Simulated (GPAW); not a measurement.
# MnPd (P4/mmm) in GPAW: reference runs

Reference runs on MnPd: the cell as given.

Program: GPAW 26.7.0. These are calculated values, not measurements. Logs are shortened: lines on timing, memory, paths and dates and some standing lists are left out, and cuts for length are marked. The log counts tension as positive stress, the text compression.

### Step 1. The crystal as given

Symmetry: P4/mmm, No. 123, tetragonal system. The conventional cell has a = 2.877 Å, b = 2.877 Å, c = 3.585 Å, α = 90.00°, β = 90.00°, γ = 90.00°. Around Pd (site symmetry 4/mmm) lie 8 Mn at 2.71 Å and 4 Pd at 2.88 Å. Mn (site symmetry 4/mmm) has 8 Pd at 2.71 Å and 4 Mn at 2.88 Å as nearest neighbours.

### Step 2. Single point, PBE, collinear spin, ferromagnetic start

Contents of run.py:

```python
from ase import Atoms
from ase.dft.bandgap import bandgap
from ase.io import write
from ase.units import Bohr, GPa
from gpaw import GPAW, PW
from gpaw.elf import elf_from_dft_calculation

atoms = Atoms(['Pd', 'Mn'],
              cell=[[2.877, 0.0, 0.0],
                    [0.0, 2.877, 0.0],
                    [0.0, 0.0, 3.585]],
              scaled_positions=[[0.5, 0.5, 0.5],
                                [0.0, 0.0, 0.0]],
              pbc=True)
atoms.set_initial_magnetic_moments([0.0, 4.0])

calc = GPAW(mode=PW(600),
            xc='PBE',
            kpts={'size': (9, 9, 8), 'gamma': True},
            occupations={'name': 'fermi-dirac', 'width': 0.05},
            nbands=29,
            convergence={'density': 1e-05, 'energy': 1e-05},
            maxiter=150,
            txt='gpaw.txt')
atoms.calc = calc
energy = atoms.get_potential_energy()
forces = atoms.get_forces()
stress = atoms.get_stress()
calc.write('gs.gpw')
write('result.traj', atoms)
print(f'Energy: {energy:.6f} eV')
print('Forces (eV/A):')
print(forces.round(4))
print('Stress (GPa):', (stress / GPa).round(3))
print('Moments:', calc.get_magnetic_moments().round(3))
print('Fermi level:', round(calc.get_fermi_level(), 4), 'eV')
print(f'Gap: {bandgap(calc)[0]:.4f} eV, direct: {bandgap(calc, direct=True)[0]:.4f} eV')

# fields on the real-space grid
write('density.cube', atoms, data=calc.get_pseudo_density() * Bohr**3)
write('potential.cube', atoms, data=calc.get_electrostatic_potential())
write('spin.cube', atoms, data=(calc.get_pseudo_density(spin=0) - calc.get_pseudo_density(spin=1)) * Bohr**3)
write('elf.cube', atoms, data=elf_from_dft_calculation(calc).data)
```

Potentials or basis: GPAW PAW data sets (gpaw-data 1.2.1), pw.

Started as:

```console
OMP_NUM_THREADS=1 python run.py
```

gpaw.txt:

```text
__  _  _
 | _ |_)|_||  |
 |__||  | ||/\| - 26.7.0

Input parameters:
  mode=PW(ecut=600.0),
  convergence={'density': 1e-05, 'energy': 1e-05},
  kpts=MonkhorstPack(size=(9, 9, 8), gamma=True),
  maxiter=150,
  nbands=29,
  occupations=Occupations(name='fermi-dirac', width=0.05),
  xc=XC(name='PBE')

Diagonalizing LCAO Hamiltonian
Converting LCAO to pw mode
   .------.
  /|      |
 * |      |
 | |  Pd  |
 | .------.
 |/      /
 Mn-----*

Atoms  # Å, Bohr magnetons
|   | symbol |        x |        y |        z |    initial magnetic moments |
|---|--------|----------|----------|----------|-----------------------------|
| 0 |     Pd | 1.438500 | 1.438500 | 1.792500 | ( 0.0000,  0.0000,  0.0000) |
| 1 |     Mn | 0.000000 | 0.000000 | 0.000000 | ( 0.0000,  0.0000,  4.0000) |

Unit cell  # Å
| periodic |        x |        y |        z |  lengths |    angles |
|----------|----------|----------|----------|----------|-----------|
|      yes | 2.877000 | 0.000000 | 0.000000 | 2.877000 | 90.000000 |
|      yes | 0.000000 | 2.877000 | 0.000000 | 2.877000 | 90.000000 |
|      yes | 0.000000 | 0.000000 | 3.585000 | 3.585000 | 90.000000 |

Number of symmetries: 16
Symmetry operations  # r_c * U_cc + t_c -> r_c
|    | kind |            matrix            |
|----|------|------------------------------|
|  0 |  E   |  1, 0, 0,  0, 1, 0,  0, 0, 1 |
|  1 |  σ   |  1, 0, 0,  0, 1, 0,  0, 0,-1 |
|  2 |  σ   |  1, 0, 0,  0,-1, 0,  0, 0, 1 |
|  3 |  C2  |  1, 0, 0,  0,-1, 0,  0, 0,-1 |
|  4 |  σ   |  0, 1, 0,  1, 0, 0,  0, 0, 1 |
|  5 |  C2  |  0, 1, 0,  1, 0, 0,  0, 0,-1 |
|  6 |  C4  |  0, 1, 0, -1, 0, 0,  0, 0, 1 |
|  7 |  S4  |  0, 1, 0, -1, 0, 0,  0, 0,-1 |
|  8 |  C4  |  0,-1, 0,  1, 0, 0,  0, 0, 1 |
|  9 |  S4  |  0,-1, 0,  1, 0, 0,  0, 0,-1 |
| 10 |  σ   |  0,-1, 0, -1, 0, 0,  0, 0, 1 |
| 11 |  C2  |  0,-1, 0, -1, 0, 0,  0, 0,-1 |
| 12 |  σ   | -1, 0, 0,  0, 1, 0,  0, 0, 1 |
| 13 |  C2  | -1, 0, 0,  0, 1, 0,  0, 0,-1 |
| 14 |  C2  | -1, 0, 0,  0,-1, 0,  0, 0, 1 |
| 15 |  i   | -1, 0, 0,  0,-1, 0,  0, 0,-1 |

BZ-sampling:
  Number of BZ points: 648
  Number of IBZ points: 75

  Monkhorst-Pack size: [9, 9, 8]
  Monkhorst-Pack shift: [0.0, 0.0, 0.0625]

K-points  # in reciprocal-cell coordinates
|     |                                coordinates |     weight |
|-----|--------------------------------------------|------------|
|   0 | (  0.00000000,   0.00000000,   0.00000000) | 0.00154321 |
|   1 | (  0.00000000,   0.00000000,   0.12500000) | 0.00308642 |
|   2 | (  0.00000000,   0.00000000,   0.25000000) | 0.00308642 |
|   3 | (  0.00000000,   0.00000000,   0.37500000) | 0.00308642 |
|   4 | (  0.00000000,   0.00000000,   0.50000000) | 0.00154321 |
|   5 | (  0.11111111,   0.00000000,   0.00000000) | 0.00617284 |
|   6 | (  0.11111111,   0.00000000,   0.12500000) | 0.01234568 |
|   7 | (  0.11111111,   0.00000000,   0.25000000) | 0.01234568 |
|   8 | (  0.11111111,   0.00000000,   0.37500000) | 0.01234568 |
|   9 | (  0.11111111,   0.00000000,   0.50000000) | 0.00617284 |
| ... |                                            |            |
|  74 | (  0.44444444,   0.44444444,   0.50000000) | 0.00617284 |

Plane wave coefficients: 1002
Cutoff: 600.0 eV

Spin-components: 2 (collinear spins)
Bands:           29
Projectors:      12
Spin-degeneracy: 1
Datatype:        complex128

Parallelization:
  kpt:    1
  domain: 1
  band:   1

Density:
  Valence electrons: 31.0
  Components: 2
  Grid points: [18 18 21]
  Charge: 0.0  # |e|

Potential:
  Grid points: [18 18 21]

species:
  Pd:
    name:    Palladium
    Z:       46.0
    valence: 16
    core:    30
    charge:  0.0  # [|e|]
    compensation charges:
      type: gauss
      rc: 0.38  # [Å]
      lmax: 2
    cutoffs:
      filter: 2.38  # [Å]
      core: 2.28  # [Å]
    projectors
    | kind |    occ | energy [eV] | rcut [Å] |
    |------|--------|-------------|----------|
    |   5s |  0.000 |      -3.315 |    1.228 |
    |   4p |  6.000 |     -51.209 |    1.360 |
    |   5p |  0.000 |      -0.314 |    1.360 |
    |   4d | 10.000 |      -4.047 |    1.228 |
    |    s |        |      23.896 |    1.228 |
    |    d |        |      23.165 |    1.228 |

    Using partial waves for Pd as LCAO basis

  Mn:
    name:    Manganese
    Z:       25.0
    valence: 15
    core:    10
    charge:  0.0  # [|e|]
    compensation charges:
      type: gauss
      rc: 0.38  # [Å]
      lmax: 2
    cutoffs:
      filter: 2.14  # [Å]
      core: 0.86  # [Å]
    projectors
    | kind |    occ | energy [eV] | rcut [Å] |
    |------|--------|-------------|----------|
    |   3s |  2.000 |     -85.859 |    1.275 |
    |   4s |  2.000 |      -5.106 |    1.275 |
    |   3p |  6.000 |     -54.597 |    1.281 |
    |   4p |  0.000 |      -1.371 |    1.281 |
    |   3d |  5.000 |      -6.771 |    1.138 |
    |    d |        |      20.441 |    1.138 |

    Using partial waves for Mn as LCAO basis

Reference energy: -168741.578791  # eV

eigensolver:
  PPCG
  Converge bands: occupied
  niter=2

density mixing:
  MSR1-Mixer
  Pratt-step length: 0.05
  Maximum mixing coefficient: 0.75
  Old densities: 10
  SVD Regularization: 0.005
  Good broyden scale: 1.0
  Trust region scale: 1.0
  Backstep threshold: 4.0
  History deletion threshold: 6.0
  Fourier metric: weight=20.0, sigma=0.015

occupation numbers:
  Fermi-Dirac:
    width: 0.0500  # eV

poisson solver:
  ecut: 4800.0  # eV

xc functional:
  name: PBE with 2 nearest neighbor stencil

convergence criteria:
- Maximum integral of absolute [dens]ity change: 1e-05 electrons / valence electron
- Maximum [total energy] change in last 3 cyles: 1e-05 eV / valence electron
- Maximum integral of absolute [eigenst]ate change: 4e-08 eV^2 / valence electron
maximum number of iterations: 150

SCF iterations
|iter     | |      energy | eigst |  dens |  magmom |
|---------|-|-------------|-------|-------|---------|
|iter:   1| |  -20.839974 | +0.14 |       |  +4.0042|
|iter:   2| |  -14.665320 | -1.61 | -0.50 |  +3.8862|
|iter:   3| |  -14.186356 | -2.50 | -1.07 |  +3.8988|
|iter:   4| |  -13.867926 | -2.02 | -1.20 |  +3.9692|
|iter:   5| |  -13.852091 | -3.13 | -1.50 |  +4.0265|
|iter:   6| |  -13.858292 | -2.90 | -1.59 |  +4.2059|
|iter:   7| |  -13.880538 | -3.15 | -1.84 |  +4.3900|
|iter:   8| |  -13.860759 | -3.78 | -2.02 |  +4.3670|
|iter:   9| |  -13.860855 | -5.34 | -2.82 |  +4.3578|
|iter:  10| |  -13.860925c| -5.34 | -2.87 |  +4.3588|
|iter:  11| |  -13.860910c| -6.91 | -3.23 |  +4.3601|
|iter:  12| |  -13.860899c| -6.64 | -3.43 |  +4.3637|
|iter:  13| |  -13.860899c| -7.62c| -4.20 |  +4.3643|
|iter:  14| |  -13.860898c| -7.80c| -4.53 |  +4.3648|
|iter:  15| |  -13.860898c| -9.23c| -5.37c|  +4.3647|

Converged in 15 steps
Energy contributions relative to reference atoms: (reference = -168741.578791)

Energy contributions:
  Kinetic:           5.327421
  Coulomb:          -8.337765
  Zero:              0.025711
  External:          0.000000
  Xc:              -10.873004
  Entropy:          -0.006523
  Spinorbit:         0.000000
  ----------------------------
  Free energy:     -13.864160
  Extrapolated:    -13.860898

dipole moment: (-6.434345, -6.434345, -8.017771)  # |e|*Ang

Total magnetic moment: (0.000000, 0.000000, 4.364748)

Local magnetic moments
|        x |        y |        z |
|----------|----------|----------|
| 0.000000 | 0.000000 | 0.357382 |  # Pd   0
| 0.000000 | 0.000000 | 3.802128 |  # Mn   1

Fermi level: 8.803
Eigenvalues  # (at kpt = [0.000, 0.000, 0.000])
| band index |      eig [eV] | occ [0-1] |      eig [eV] | occ [0-1] |
|------------|---------------|-----------|---------------|-----------|
|          0 |       -72.232 |     1.000 |       -67.980 |     1.000 |
|        ... |               |           |               |           |
|          8 |         3.414 |     1.000 |         4.201 |     1.000 |
|          9 |         3.624 |     1.000 |         4.338 |     1.000 |
|         10 |         5.595 |     1.000 |         6.498 |     1.000 |
|         11 |         5.595 |     1.000 |         6.498 |     1.000 |
|         12 |         6.351 |     1.000 |         7.326 |     1.000 |
|         13 |         6.603 |     1.000 |         9.445 |     0.000 |
|         14 |         7.372 |     1.000 |        10.340 |     0.000 |
|         15 |         8.031 |     1.000 |        11.321 |     0.000 |
|         16 |         8.309 |     1.000 |        11.351 |     0.000 |
|         17 |         8.309 |     1.000 |        11.351 |     0.000 |
|         18 |        12.622 |     0.000 |        13.140 |     0.000 |
|         19 |        19.232 |     0.000 |        19.826 |     0.000 |
|         20 |        19.232 |     0.000 |        19.826 |     0.000 |
|         21 |        19.667 |     0.000 |        20.954 |     0.000 |
|         22 |        25.207 |     0.000 |        26.609 |     0.000 |
|        ... |               |           |               |           |
|         28 |        35.296 |     0.000 |        35.227 |     0.000 |

No gap
No difference between direct/indirect transitions

Forces  # eV/Ang
|       x |       y |       z |
|---------|---------|---------|
| 0.00000 | 0.00000 | 0.00000 |  # Pd   0
| 0.00000 | 0.00000 | 0.00000 |  # Mn   1

Stress tensor  # eV/Ang^3
|         x |         y |        z |
|-----------|-----------|----------|
| -0.029931 |  0.000000 | 0.000000 |
|  0.000000 | -0.029931 | 0.000000 |
|  0.000000 |  0.000000 | 0.000330 |

# Writing to gs.gpw (mode='')
```

It took 2.1 min on 1 thread of Arm Neoverse V2, shared host; peak memory 0.22 GiB.

What came out:

| Item | Value |
| --- | --- |
| Free energy | -13.8642 eV |
| Pressure | 3.2 GPa |
| Band gap on the k mesh | none (metal or under the smearing width) |
| Net moment | 4.36 μB per cell |
| Site moments | Pd +0.36; Mn +3.80 μB |

Stress tensor (GPa, compression positive):
```
 4.80  0.00  0.00
 0.00  4.80  0.00
 0.00  0.00 -0.05
```
